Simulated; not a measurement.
**Co: the effect of functional**

Co:

```
Co
1.0
     2.47056    0.00000    0.00000
    -1.23528    2.13957    0.00000
     0.00000    0.00000    8.08823
Co
4
Direct
  0.66667 0.33333 0.75000
  0.00000 0.00000 0.50000
  0.33333 0.66667 0.25000
  0.00000 0.00000 0.00000
```

Alike in all runs:

| Property | Result |
| --- | --- |
| Program | unnamed code |
| Task | band structure |
| Potentials or basis | all-electron LAPW, scalar-relativistic |
| Cutoff | 290 eV (chosen from the basis error) |
| Basis error allowed | 0.002 eV/atom |
| k mesh | 12 × 12 × 4 |
| Occupations | fermi-dirac, width 0.05 eV |
| Spin | collinear spin, ferromagnetic start |
| Starting moments | [2.0, 2.0, 2.0, 2.0] μB |

| functional | pressure (GPa) | moment (μB) |
| --- | --- | --- |
| PBEsol | -5.8 | 6.59 |
| LDA | -14.7 | 6.36 |
| r2SCAN | -0.1 | 7.08 |
| PBE | ? | ? |

Problem. What does the run with functional PBE give?

Solution. Pressure 4.6 GPa; moment 6.61 μB.

Wall times with 4 atoms in the input: PBEsol band structure, 29 s; LDA band structure, 30 s; PBE band structure, 31 s; r2SCAN band structure, 50 s. They ran on 4 threads of Arm Neoverse V2. Each time covers all that its run computed. The hosts were shared, and the program was a development build.
